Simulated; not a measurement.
# Ta2C: element swaps in one structure, part 3 of 3

Aim: put other elements on the sites of Ta2C (Ta → Nb; Ta → Mo), relax each crystal within the symmetry of the start, and see how size, gap and stability follow.

DFT PBE, scalar-relativistic, plane waves, PAW. Earlier steps stand in the parts before.

## Step 9: Relaxing cell and atoms (Mo2C)

The input, input.yaml:

```yaml
crystal:
  lattice:
    - [3.0604058933, 0.0, 0.0]
    - [-1.5302029467, 2.6503892495, 0.0]
    - [0.0, 0.0, 4.6584715293]
  atoms:
    - { symbol: Mo, position: [0.3333333333, 0.6666666667, 0.249039644] }
    - { symbol: Mo, position: [0.6666666667, 0.3333333333, 0.750960356] }
    - { symbol: C, position: [0.0, 0.0, 0.0] }
basis:
  ecutwfc: 420
kpoints:
  mp_grid: { grid: [15, 15, 10] }
hamiltonian:
  xc: pbe
scf:
  occupations: { method: gaussian, width: 0.1 }
output:
  forces: true
  stress: true
  eigenvalues: true
relax:
  adjacent_minimum: "off"
  f_tol: 0.01
  max_steps: 60
  cell: { stress_tol: 0.1 }
```

Command:

```console
$ dft run input.yaml --threads 1 --pin off --max-ram 1331MiB --backend cpu --events-out ev --progress --plain --runs-dir out
```

What it wrote:

```text
Warning: RAYON_NUM_THREADS=1 ignored (pool sized by the plan → 1); use --threads N
Engine: dft, x86_64-unknown-linux-gnu
Pseudopotentials: kind: paw
Pseudopotential: Mo, paw, valence charge 14, recommended cutoff 420 eV (normal), Mo.paw
Pseudopotential: C, paw, valence charge 4, recommended cutoff 420 eV (normal), C.paw
Functional definition: PBE
  parameter kappa = 0.804
  parameter beta = 0.06672455060314922
  exchange = pbe_x(kappa = kappa, mu = beta*pi^2/3)
  correlation = pbe_c(beta = beta)
Crystal: 3 atoms, lattice volume = 37.786 Å³
Basis set: ecut = 420 eV, 735 PW (Γ), exchange–correlation on 48×48×64 points (8 copies of the dense FFT grid, shifted against one another)
Bands: 20, of which v1, the nominal top of the filled ones, is band 16 counted from 1 (15 counted from 0)
Symmetry: 12 space group operations
Space group: P-3m1 (ITA 164), of the structure as read, at distance tolerance 3.4e-5 Å
k-points: 238 of 2250
Non-local potential: Mo, projectors of the file, l = 0: 3, l = 1: 2, l = 2: 2, l = 3: 1
Non-local potential: C, projectors of the file, l = 0: 2, l = 1: 2, l = 2: 1
PAW form: soft (Blöchl's): semilocal exchange-correlation on the pseudo side does not see the compensation charge
PAW one-centre angular grid: Mo, 590 points (default); XC on 64 Gauss nodes
PAW one-centre angular grid: C, 110 points (default); XC on 64 Gauss nodes
Initial density: superposition of atomic densities (neutral atoms: chi_scale 0, normalization atom), corrected by the library's trained network
Initial wavefunctions: pseudopotential atomic-orbital guess
Functional: x = pbe(κ = 0.804, μ = 0.2195149727645171), c = pbe(β = 0.06672455060314922)
SCF iter   1: F=—  HF=-10163.208697 eV  |F-HF|=—  |Δ(HF+E_count)|=         —  Δρ=5.20e-3  dr2=6.50e-3  ethr=1.77e-3  ⟨swp⟩=5.1  Hψ=21549  notcnv=0
preconditioner: auto → none  [metal: Δε(μ)=0.013 eV  Ē_g=6.307 eV  σ=0.100 eV  W_gap=0.07  n_scr=8 (ndim 8)  ℏωp=24.2 eV  f_vac=0.000  D(μ)=1.41/eV (n_scr^D=8)  sad-step TF]
SCF iter   2: F=—  HF=-10163.208483 eV  |F-HF|=—  |Δ(HF+E_count)|=   2.14e-4  Δρ=2.94e-3  dr2=1.98e-3  ethr=2.03e-5  ⟨swp⟩=1.2  Hψ=6795  notcnv=0
SCF iter   3: F=—  HF=-10163.208626 eV  |F-HF|=—  |Δ(HF+E_count)|=   1.43e-4  Δρ=3.36e-4  dr2=7.78e-5  ethr=6.18e-6  ⟨swp⟩=2.0  Hψ=6048  notcnv=0
SCF iter   4: F=—  HF=-10163.208646 eV  |F-HF|=—  |Δ(HF+E_count)|=   2.09e-5  Δρ=1.46e-4  dr2=2.32e-5  ethr=2.43e-7  ⟨swp⟩=2.1  Hψ=7773  notcnv=0
SCF iter   5: F=—  HF=-10163.208641 eV  |F-HF|=—  |Δ(HF+E_count)|=   4.94e-6  Δρ=4.12e-5  dr2=8.53e-7  ethr=7.24e-8  ⟨swp⟩=2.0  Hψ=6335  notcnv=0
SCF iter   6: F=-10163.208641 eV  HF=-10163.208641 eV  |F-HF|=3.18e-8  |Δ(HF+E_count)|=   1.09e-8  Δρ=9.09e-6  dr2=4.64e-8  ethr=3.13e-10  ⟨swp⟩=6.2  Hψ=20130  notcnv=0
SCF 1 converged in 6 iterations: F = -10163.208641 eV  dr2 = 4.64e-8
relax step   1: F+E_penalty+E_count = -10163.20864146 eV  Δ(F+E_penalty+E_count) = +0.000e0 eV  max|allowed force component| = 1.331e-1 eV/Å  Δτ_max = 0.0000 Å  P = +0.226 GPa  Ω = 37.786 Å³  (6 SCF iters, dr2 threshold 1.00e-7 eV, accepted)
Crystal: 3 atoms, lattice volume = 37.530 Å³
Initial density: handed on by an earlier stage of this run
Initial wavefunctions: those handed on with the density
iter 1 solved again at ethr=3.96e-6 eV; its pass at ethr=3.10e-3 eV (dr2=1.27e-3 eV) is discarded
SCF iter   1: F=—  HF=-10163.207156 eV  |F-HF|=—  |Δ(HF+E_count)|=         —  Δρ=1.63e-3  dr2=1.05e-3  ethr=3.96e-6  ⟨swp⟩=2.0  Hψ=27526  notcnv=0
preconditioner: auto → none  [metal: Δε(μ)=0.019 eV  Ē_g=6.332 eV  σ=0.100 eV  W_gap=0.10  n_scr=8 (ndim 8)  ℏωp=24.2 eV  f_vac=0.000  D(μ)=1.33/eV (n_scr^D=8)]
SCF iter   2: F=—  HF=-10163.207027 eV  |F-HF|=—  |Δ(HF+E_count)|=   1.29e-4  Δρ=7.96e-4  dr2=1.89e-4  ethr=3.29e-6  ⟨swp⟩=2.0  Hψ=6677  notcnv=0
SCF iter   3: F=—  HF=-10163.207035 eV  |F-HF|=—  |Δ(HF+E_count)|=   8.69e-6  Δρ=4.23e-4  dr2=4.25e-5  ethr=5.91e-7  ⟨swp⟩=2.0  Hψ=7328  notcnv=0
SCF iter   4: F=—  HF=-10163.207036 eV  |F-HF|=—  |Δ(HF+E_count)|=   8.77e-7  Δρ=1.43e-4  dr2=2.81e-6  ethr=1.33e-7  ⟨swp⟩=2.0  Hψ=6011  notcnv=0
iter 5 did not close the SCF: its close was put off for the readings that it lacked (scf_convergence_deferred on its scf_iter line)
SCF iter   5: F=-10163.207037 eV  HF=-10163.207037 eV  |F-HF|=2.90e-8  |Δ(HF+E_count)|=   7.67e-7  Δρ=2.90e-5  dr2=1.10e-7  ethr=8.78e-9  ⟨swp⟩=2.7  Hψ=7246  notcnv=0
SCF iter   6: F=-10163.207037 eV  HF=-10163.207037 eV  |F-HF|=1.04e-9  |Δ(HF+E_count)|=   4.67e-8  Δρ=4.16e-6  dr2=1.37e-9  ethr=3.43e-10  ⟨swp⟩=2.2  Hψ=17359  notcnv=0
SCF 2 converged in 6 iterations: F = -10163.207037 eV  dr2 = 1.37e-9
relax step   2: F+E_penalty+E_count = -10163.20703712 eV  Δ(F+E_penalty+E_count) = +1.604e-3 eV  max|allowed force component| = 1.766e-1 eV/Å  Δτ_max = 0.0123 Å  P = +1.246 GPa  Ω = 37.530 Å³  energy of the carried Pulay correction = +2.810e-4 eV  (6 SCF iters, dr2 threshold 3.00e-7 eV, rejected (line search))
Crystal: 3 atoms, lattice volume = 37.792 Å³
iter 1 solved again at ethr=7.23e-7 eV; its pass at ethr=3.10e-3 eV (dr2=2.31e-4 eV) is discarded
SCF iter   1: F=—  HF=-10163.209201 eV  |F-HF|=—  |Δ(HF+E_count)|=         —  Δρ=9.87e-4  dr2=2.12e-4  ethr=7.23e-7  ⟨swp⟩=2.3  Hψ=28271  notcnv=0
preconditioner: auto → none  [metal: Δε(μ)=0.008 eV  Ē_g=6.308 eV  σ=0.100 eV  W_gap=0.05  n_scr=8 (ndim 8)  ℏωp=24.2 eV  f_vac=0.000  D(μ)=1.38/eV (n_scr^D=8)]
SCF iter   2: F=—  HF=-10163.209192 eV  |F-HF|=—  |Δ(HF+E_count)|=   9.04e-6  Δρ=4.97e-4  dr2=4.06e-5  ethr=6.62e-7  ⟨swp⟩=2.4  Hψ=6603  notcnv=0
SCF iter   3: F=—  HF=-10163.209234 eV  |F-HF|=—  |Δ(HF+E_count)|=   4.13e-5  Δρ=1.92e-4  dr2=2.52e-5  ethr=1.27e-7  ⟨swp⟩=2.0  Hψ=7960  notcnv=0
SCF iter   4: F=—  HF=-10163.209228 eV  |F-HF|=—  |Δ(HF+E_count)|=   5.43e-6  Δρ=5.15e-5  dr2=3.25e-7  ethr=7.88e-8  ⟨swp⟩=2.0  Hψ=6500  notcnv=0
SCF iter   5: F=—  HF=-10163.209228 eV  |F-HF|=—  |Δ(HF+E_count)|=   8.29e-8  Δρ=9.34e-6  dr2=1.28e-8  ethr=1.01e-9  ⟨swp⟩=2.1  Hψ=6800  notcnv=0
SCF iter   6: F=—  HF=-10163.209228 eV  |F-HF|=—  |Δ(HF+E_count)|=   2.10e-9  Δρ=1.89e-6  dr2=2.58e-10  ethr=3.99e-11  ⟨swp⟩=2.0  Hψ=6812  notcnv=0
SCF iter   7: F=-10163.209228 eV  HF=-10163.209228 eV  |F-HF|=5.46e-12  |Δ(HF+E_count)|=  2.55e-10  Δρ=3.26e-7  dr2=1.23e-11  ethr=1.00e-12  ⟨swp⟩=4.0  Hψ=16650  notcnv=0
SCF 3 converged in 7 iterations: F = -10163.209228 eV  dr2 = 1.23e-11
relax step   3: F+E_penalty+E_count = -10163.20922843 eV  Δ(F+E_penalty+E_count) = -5.870e-4 eV  max|allowed force component| = 1.124e-2 eV/Å  Δτ_max = 0.0048 Å  P = -0.246 GPa  Ω = 37.792 Å³  energy of the carried Pulay correction = -6.477e-6 eV  (7 SCF iters, accepted)
Crystal: 3 atoms, lattice volume = 37.752 Å³
iter 1 solved again at ethr=9.23e-8 eV; its pass at ethr=3.10e-3 eV (dr2=2.96e-5 eV) is discarded
SCF iter   1: F=—  HF=-10163.209272 eV  |F-HF|=—  |Δ(HF+E_count)|=         —  Δρ=2.19e-4  dr2=2.30e-5  ethr=9.23e-8  ⟨swp⟩=2.0  Hψ=27196  notcnv=0
preconditioner: auto → none  [metal: Δε(μ)=0.007 eV  Ē_g=6.316 eV  σ=0.100 eV  W_gap=0.04  n_scr=8 (ndim 8)  ℏωp=24.2 eV  f_vac=0.000  D(μ)=1.38/eV (n_scr^D=8)]
SCF iter   2: F=—  HF=-10163.209297 eV  |F-HF|=—  |Δ(HF+E_count)|=   2.57e-5  Δρ=4.68e-5  dr2=6.29e-7  ethr=7.20e-8  ⟨swp⟩=2.0  Hψ=6373  notcnv=0
SCF iter   3: F=—  HF=-10163.209297 eV  |F-HF|=—  |Δ(HF+E_count)|=   4.18e-8  Δρ=2.35e-5  dr2=2.09e-7  ethr=1.96e-9  ⟨swp⟩=2.1  Hψ=7155  notcnv=0
iter 4 did not close the SCF: its close was put off for the readings that it lacked (scf_convergence_deferred on its scf_iter line)
SCF iter   4: F=-10163.209297 eV  HF=-10163.209297 eV  |F-HF|=2.43e-9  |Δ(HF+E_count)|=   1.58e-8  Δρ=9.96e-6  dr2=2.21e-8  ethr=6.54e-10  ⟨swp⟩=2.0  Hψ=6693  notcnv=0
iter 5 did not close the SCF: its close was put off for the readings that it lacked (scf_convergence_deferred on its scf_iter line)
SCF iter   5: F=-10163.209297 eV  HF=-10163.209297 eV  |F-HF|=2.20e-10  |Δ(HF+E_count)|=   3.59e-9  Δρ=2.06e-6  dr2=4.97e-10  ethr=6.90e-11  ⟨swp⟩=2.2  Hψ=6358  notcnv=0
SCF iter   6: F=-10163.209297 eV  HF=-10163.209297 eV  |F-HF|=3.64e-12  |Δ(HF+E_count)|=  3.11e-10  Δρ=4.23e-7  dr2=1.47e-11  ethr=1.55e-12  ⟨swp⟩=1.1  Hψ=13384  notcnv=0
SCF 4 converged in 6 iterations: F = -10163.209297 eV  dr2 = 1.47e-11
relax step   4: F+E_penalty+E_count = -10163.20929736 eV  Δ(F+E_penalty+E_count) = -6.893e-5 eV  max|allowed force component| = 5.012e-5 eV/Å  Δτ_max = 0.0000 Å  P = +0.061 GPa  Ω = 37.752 Å³  energy of the carried Pulay correction = +3.687e-5 eV  (6 SCF iters, dr2 threshold 2.05e-7 eV, accepted)
Initial wavefunctions: pseudopotential atomic-orbital guess (no wavefunctions were taken with the density)
iter 1 solved again at ethr=8.23e-8 eV; its pass at ethr=3.10e-3 eV (dr2=2.63e-5 eV) is discarded
SCF iter   1: F=—  HF=-10163.209238 eV  |F-HF|=—  |Δ(HF+E_count)|=         —  Δρ=2.88e-6  dr2=6.34e-10  ethr=8.23e-8  ⟨swp⟩=3.4  Hψ=33256  notcnv=0
eigensolver tolerance schedule: the retry pair's looser diagonalisation over-reported the residual by 41558.69 of it (diagonalisation noise at an unbounded share of the residual, at the tolerance the schedule requests for it); recorded, not acted on — ethr = c·dr2/N_el stays at c = 1.0e-1
preconditioner: auto → none  [metal: Δε(μ)=0.007 eV  Ē_g=6.315 eV  σ=0.100 eV  W_gap=0.04  n_scr=8 (ndim 8)  ℏωp=24.2 eV  f_vac=0.000  D(μ)=1.38/eV (n_scr^D=8)]
SCF iter   2: F=—  HF=-10163.209270 eV  |F-HF|=—  |Δ(HF+E_count)|=   3.13e-5  Δρ=1.52e-6  dr2=1.62e-10  ethr=1.98e-12  ⟨swp⟩=3.6  Hψ=11814  notcnv=0
iter 3 did not close the SCF: its close was put off for the readings that it lacked (scf_convergence_deferred on its scf_iter line)
SCF iter   3: F=-10163.209270 eV  HF=-10163.209270 eV  |F-HF|=4.55e-11  |Δ(HF+E_count)|=  1.53e-10  Δρ=6.92e-7  dr2=2.82e-11  ethr=1.00e-12  ⟨swp⟩=2.3  Hψ=6744  notcnv=0
iter 4 did not close the SCF: its close was put off for the readings that it lacked (scf_convergence_deferred on its scf_iter line)
SCF iter   4: F=-10163.209270 eV  HF=-10163.209270 eV  |F-HF|=1.46e-11  |Δ(HF+E_count)|=  4.91e-11  Δρ=2.91e-7  dr2=2.89e-11  ethr=1.00e-12  ⟨swp⟩=1.0  Hψ=4773  notcnv=0
iter 5 did not close the SCF: its close was put off for the readings that it lacked (scf_convergence_deferred on its scf_iter line)
SCF iter   5: F=-10163.209270 eV  HF=-10163.209270 eV  |F-HF|=1.82e-12  |Δ(HF+E_count)|=  1.82e-12  Δρ=7.79e-8  dr2=8.77e-13  ethr=1.00e-12  ⟨swp⟩=1.0  Hψ=4760  notcnv=0
iter 6 did not close the SCF: its close was put off for the readings that it lacked (scf_convergence_deferred on its scf_iter line)
SCF iter   6: F=-10163.209270 eV  HF=-10163.209270 eV  |F-HF|=1.82e-12  |Δ(HF+E_count)|=  1.82e-12  Δρ=3.25e-8  dr2=3.81e-13  ethr=1.00e-12  ⟨swp⟩=1.0  Hψ=4760  notcnv=0
SCF iter   7: F=-10163.209270 eV  HF=-10163.209270 eV  |F-HF|=5.46e-12  |Δ(HF+E_count)|=  1.82e-12  Δρ=1.38e-8  dr2=3.04e-14  ethr=1.00e-12  ⟨swp⟩=2.0  Hψ=11032  notcnv=0
SCF 5 converged in 7 iterations: F = -10163.209270 eV  dr2 = 3.04e-14
relax step   5: F+E_penalty+E_count = -10163.20926957 eV  Δ(F+E_penalty+E_count) = +2.779e-5 eV  max|allowed force component| = 5.107e-5 eV/Å  Δτ_max = 0.0000 Å  P = +0.060 GPa  Ω = 37.752 Å³  stress off target by 8.38e-2 GPa  SCF on the basis re-selected at this cell (its energy is not comparable with the rows above)  (7 SCF iters)
basis re-selected at this cell: Δ(F+E_penalty+E_count) = +2.779e-5 eV, ΔP = -0.001 GPa vs the last step (what re-selecting the basis moved, of the pressure what is left beyond the Pulay correction that the steps carried, after the strain that the cell walked since its last selection, with what the two solves' SCF thresholds leave and, on support functions, any second-order correction that the steps lacked; it is no measure of the basis error at this ecutwfc). This SCF's stress stands 8.38e-2 GPa from its target on what of the cell is left free (relax.cell.stress_tol is 1.00e-1 GPa) and its largest allowed force component is 5.11e-5 eV/Å (relax.f_tol is 1.00e-2 eV/Å): within both
SCF converged after 7 iterations
Free energy (F): -10163.209270 eV
Harris-Foulkes:  -10163.209270 eV  (|F-HF|=5.46e-12)
Internal energy: -10163.202393 eV  (E = F + TS)
E sigma→0 (E₀):  -10163.205831 eV
Entropy (-TS):   -0.006876 eV (-2.292 meV/atom)
Fermi energy:    19.736243 eV
--- Per-component energies (eV) ---
  E_band       = -118.724344
  E_kinetic    = 970.909255
  E_local      = -1750.245291  (includes V_loc(G=0)·N_el)
  E_nonlocal   = 310.899739
  E_hartree    = 580.754682
  E_xc         = -415.818266
  E_vxc        = -518.695495  (∫ρ·V_xc dr)
  E_paw        = -6500.763690  (= ΣΔE_a)
  E_vpaw       = -293.101979  (= ΣTr[D̂ρ^β])
  E_aug_tail   = 0.000064  (compensation charges beyond the density's cutoff)
  E_ewald      = -3358.938886
  E_smearing   = -0.006876  (= −TS)
  E_closure    = 0.000000  (closes the sum)
  Σ components = -10163.209270   (vs F -10163.209270, Δ=0.00e0)
--- Forces (eV/Å), atoms counted from 1 ---
  atom   1  Mo     0.00000000     0.00000000    -0.00005107
  atom   2  Mo    -0.00000000    -0.00000000     0.00005107
  atom   3  C     -0.00000000     0.00000000     0.00000000
  max |Σ_I F_I| component: 1.85e-17 eV/Å
--- Stress (GPa, compression-positive) ---
        0.083752       0.000000      -0.000000
        0.000000       0.083752       0.000000
        0.000000       0.000000       0.012253
  P = ⅓ Tr σ = 0.0599 GPa (0.599 kbar)
--- Band table (eV; the first three rows and the last of 238) ---
  k-point 0: bands = ["-41.8800", "-41.7217", "-16.4174", "-15.7256", "-15.7256", "-15.5838", "-15.5838", "-15.4319", "6.6690", "12.5220", "14.7329", "14.7329", "17.2006", "18.4123", "18.4703", "18.4703", "18.6838", "18.6838", "20.2493", "20.2493"]
  k-point 1: bands = ["-41.8762", "-41.7256", "-16.3950", "-15.7221", "-15.7221", "-15.5873", "-15.5873", "-15.4571", "6.7045", "12.5005", "14.7007", "14.7007", "17.1835", "18.3120", "18.3607", "18.3607", "18.8008", "18.8008", "20.3886", "20.3886"]
  k-point 2: bands = ["-41.8652", "-41.7369", "-16.3297", "-15.7121", "-15.7121", "-15.5974", "-15.5974", "-15.5297", "6.7999", "12.4382", "14.6220", "14.6220", "17.1407", "18.0962", "18.1193", "18.1193", "19.1380", "19.1380", "20.6864", "20.6864"]
  k-point 237: bands = ["-41.7312", "-41.7312", "-16.2347", "-16.2347", "-16.0857", "-16.0161", "-15.6015", "-15.6015", "7.8964", "13.3825", "13.3825", "14.6917", "17.1735", "17.5769", "17.5769", "19.1907", "20.1657", "20.1657", "22.8726", "22.8726"]
--- Relaxed structure (4 steps of the walk, 3 accepted, 1 SCFs on fresh bases) ---
  F+E_penalty+E_count = -10163.20926957 eV   max|allowed force component| = 5.107e-5 eV/Å   (the final SCF, on the basis selected at the relaxed cell)
  cell:  # Å, volume = 37.7523 Å³
    - [3.0584089908241228, 2.88487552641699e-11, 2.9274594359020496e-33]
    - [-1.5292044954370452, 2.6486598812019944, 6.1517875884148415e-34]
    - [4.4561038341526854e-33, 3.654005144005202e-33, 4.660387976966377]
  atoms:
    - { symbol: Mo, position: [0.3333333333333333, 0.6666666666666665, 0.2500840762762759] }
    - { symbol: Mo, position: [0.6666666666666667, 0.33333333333333326, 0.7499159237237242] }
    - { symbol: C, position: [-3.23658276019107e-35, 1.9175731006726368e-35, -2.0590230357872116e-84] }
```

Wall time 17 s (1 thread of an x86-64 CPU, shared host); peak memory 0.51 GiB.

The steps of the relaxation:

```
step  E - E(step 1) (eV/cell)  largest force component (eV/Å)  pressure (GPa)  volume (Å³)
   1                   0.0000                          0.1331            0.23        37.79
   2                   0.0016                          0.1766            1.25        37.53
   3                  -0.0006                          0.0112           -0.25        37.79
   4                  -0.0007                          0.0001            0.06        37.75
   5                  -0.0006                          0.0001            0.06        37.75
```

Step 1 is the start. Step 5 repeats the geometry before it on a plane-wave basis chosen anew for that cell, so its energy need not be comparable with the rows above. Step 2 was tried and not accepted.

|  | before | after | change |
| --- | --- | --- | --- |
| a (Å) | 3.060 | 3.058 | -0.1 % |
| b (Å) | 3.060 | 3.058 | -0.1 % |
| c (Å) | 4.658 | 4.660 | 0.0 % |
| volume (Å³/atom) | 12.60 | 12.58 | -0.1 % |
| shortest distance (Å) | 2.114 | 2.116 | +0.1 % |
| space group (0.01 Å) | P-3m1 | P-3m1 | same |

The run keeps the 12 symmetry operations of the start, so it could not have lowered the symmetry.

## Step 10: Comparison

| swap | formula | volume (Å³/atom) | a (Å) | b (Å) | c (Å) | gap (eV) | space group | ΔH_f (eV/atom) |
| --- | --- | --- | --- | --- | --- | --- | --- | --- |
| none | Ta2C | 13.96 | 3.122 | 3.122 | 4.962 | metal | P-3m1 (164) | -0.617 |
| Ta → Nb | Nb2C | 14.17 | 3.137 | 3.137 | 4.988 | metal | P-3m1 (164) | -0.501 |
| Ta → Mo | Mo2C | 12.58 | 3.058 | 3.058 | 4.660 | metal | P-3m1 (164) | -0.072 |

Lengths are those of the computed cell. Formation energies count from the elements' standard states in the same functional (gases as molecules), at zero temperature and without zero-point motion.

## Step 11: Summary of results

What follows sums up all 3 parts.

```
      quantity                                                value
Ta → Nb (Nb2C)  14.17 Å³/atom, gap none (metal), ΔH_f -0.50 eV/atom
Ta → Mo (Mo2C)  12.58 Å³/atom, gap none (metal), ΔH_f -0.07 eV/atom
```

In words: Per atom and against the relaxed parent, Nb2C is the largest of the new crystals (+1.6 %) and Mo2C the smallest (-9.8 %). All of them are metals at this level. Ta2C has the lowest formation energy in this structure (-0.62 eV/atom). A negative value alone does not show stability: other structures and competing compounds were not computed. Spin-orbit coupling is left out for Ta.
